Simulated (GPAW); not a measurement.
A run of GPAW 26.7.0 is set up as follows.

Contents of run.py:

```python
import numpy as np
from ase import Atoms
from ase.dft.bandgap import bandgap
from ase.io import write
from gpaw import GPAW, PW
from gpaw.response.df import DielectricFunction

atoms = Atoms(['Pb', 'Pb', 'O', 'O'],
              cell=[[4.0425060212, 0.0, 0.0],
                    [0.0, 4.0425060212, 0.0],
                    [0.0, 0.0, 5.0759286131]],
              scaled_positions=[[0.5, 0.0, 0.76],
                                [0.0, 0.5, 0.24],
                                [0.5, 0.5, 0.0],
                                [0.0, 0.0, 0.0]],
              pbc=True)

calc = GPAW(mode=PW(650),
            xc='PBE',
            kpts={'size': (5, 5, 4), 'gamma': True},
            occupations={'name': 'fermi-dirac', 'width': 0.001},
            nbands=33,
            convergence={'density': 1e-06},
            maxiter=150,
            txt='gpaw.txt')
atoms.calc = calc
energy = atoms.get_potential_energy()
calc.write('gs.gpw')
write('result.traj', atoms)
print(f'Energy: {energy:.6f} eV')
print('Fermi level:', round(calc.get_fermi_level(), 4), 'eV')
print(f'Gap: {bandgap(calc)[0]:.4f} eV, direct: {bandgap(calc, direct=True)[0]:.4f} eV')

for size in [(6, 6, 5)]:
    name = 'x'.join(str(n) for n in size)
    dense = calc.fixed_density(kpts={'size': size, 'gamma': True},
                               nbands=66, convergence={'bands': 60, 'eigenstates': 1e-7},
                               update_fermi_level=True, txt=f'dense-{name}.txt')
    dense.write(f'{name}.gpw', mode='all')
    df = DielectricFunction(f'{name}.gpw', frequencies=np.array([0.0]), hilbert=False, eta=0.001,
                            ecut=80, nbands=60, intraband=False, txt=f'df-{name}.txt')
    for xc in ['RPA']:
        for direction in ['x', 'y', 'z', [0, 1, 1], [1, 0, 1], [1, 1, 0]]:
            e0, e = df.get_macroscopic_dielectric_constant(xc=xc, direction=direction)
            print(f'{name} {xc} {direction}: {e0:.4f} without, {e:.4f} with local fields')
```

Potentials or basis: GPAW PAW data sets (gpaw-data 1.2.1), pw.

Run with:

```sh
$ OMP_NUM_THREADS=1 python run.py
```

**Question.** Predict the electronic dielectric tensor (diagonal).

**Answer.** 6.45, 6.45, 5.83.

**Question.** Predict the band gap on the k mesh.

**Answer.** 1.64 eV, indirect (least direct gap 2.32 eV).

Electronic dielectric tensor:
```
6.45 0.00 0.00
0.00 6.45 0.00
0.00 0.00 5.83
```

Caveat: the long-wavelength limit can be off by a per cent or two; spin-orbit coupling is left out, which as a rule narrows the gap of such compounds by several tenths of an eV; an odd mesh through Γ misses points on the zone boundary, where band edges often lie.

Time and hardware: a run of the GPAW calculation behind this (4 atoms in its input) needed 5.4 min of wall time on one thread of Intel Xeon at 2.5 GHz (Skylake/Cascade Lake). The host was shared with other jobs.
